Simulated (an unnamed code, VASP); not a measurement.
**Al3Cu2 in VASP and in the unnamed code**

The input INCAR:

```
SYSTEM = Al3Cu2
PREC = Accurate
ENCUT = 520
EDIFF = 1E-7
ISMEAR = -1
SIGMA = 0.05
LREAL = .FALSE.
LASPH = .TRUE.
NELM = 80
ALGO = Normal
ISIF = 2
LWAVE = .FALSE.
LCHARG = .TRUE.
GGA = PE
LELF = .TRUE.
LVHAR = .TRUE.
NBANDS = 24
```

File KPOINTS:

```
Automatic mesh
0
G
  8 8 6
  0 0 0
```

The input POSCAR:

```
Al3Cu2
1.0
    4.0919516368      0.0000000000      0.0000000000
   -2.0459758184      3.5437340685      0.0000000000
    0.0000000000      0.0000000000      4.9927787000
Cu Al
2 3
Direct
    0.6666666667      0.3333333333      0.1604878700
    0.3333333333      0.6666666667      0.8395121300
    0.6666666667      0.3333333333      0.6500746500
    0.3333333333      0.6666666667      0.3499253500
    0.0000000000      0.0000000000      0.0000000000
```

Contents of input.yaml:

```yaml
crystal:
  lattice:
    - [4.0919516368, 0.0, 0.0]
    - [-2.0459758184, 3.5437340685, 0.0]
    - [0.0, 0.0, 4.9927787]
  atoms:
    - { symbol: Cu, position: [0.6666666667, 0.3333333333, 0.16048787] }
    - { symbol: Cu, position: [0.3333333333, 0.6666666667, 0.83951213] }
    - { symbol: Al, position: [0.6666666667, 0.3333333333, 0.65007465] }
    - { symbol: Al, position: [0.3333333333, 0.6666666667, 0.34992535] }
    - { symbol: Al, position: [0.0, 0.0, 0.0] }
hamiltonian:
  xc: pbe
  pseudopotentials: { kind: paw }
kpoints:
  mp_grid: { grid: [8, 8, 6] }
scf:
  occupations: { method: fermi_dirac, width: 0.05 }
output:
  forces: true
  stress: true
  eigenvalues: true
```

The cell comes from a database or a generator and needn't be the stable form of this composition.

Alike in both runs: task single point; functional PBE; k mesh 8 × 8 × 6; occupations fermi-dirac, width 0.05 eV; no spin polarisation.

```csv
,VASP,unnamed code
version,VASP 6.6.1,unnamed code
potentials or method,"VASP PAW PBE potentials, release 64 (Cu, Al)",unnamed-code PAW
plane-wave cutoff (eV),520,420
valence electrons in the cell,31,47
```

VASP gave:

```
gap on the k mesh at the Fermi level (eV)       : none
pressure (GPa)                                  : 4.0
largest component of the traceless stress (GPa) : 0.14
rms of the force components (eV/Å)              : 0.037
```

Q: Which values does the unnamed code return?

A: gap on the k mesh at the Fermi level (eV): none; pressure (GPa): 3.8; largest component of the traceless stress (GPa): 0.14; rms of the force components (eV/Å): 0.035.

Atom by atom the forces differ by 0.002 eV/Å (rms over components). A gap of «none» marks a metal or a gap that the smearing closes. With one functional, cell and mesh, what is left measures potentials, basis and numerics. The two sets of potentials don't hold the same shells in valence.

Time and hardware:

- unnamed code: 2.6 s of wall time on 2 threads of an Intel Xeon 6975P-C (Granite Rapids), started by `dft run input.yaml --threads 2 --pin off --max-ram 5120MiB --backend cpu --events-out ev --progress --plain --runs-dir out`.

Each run was timed once on a host shared with other jobs, which can slow it. A time includes anything else that the run computed. The unnamed code was a development build.
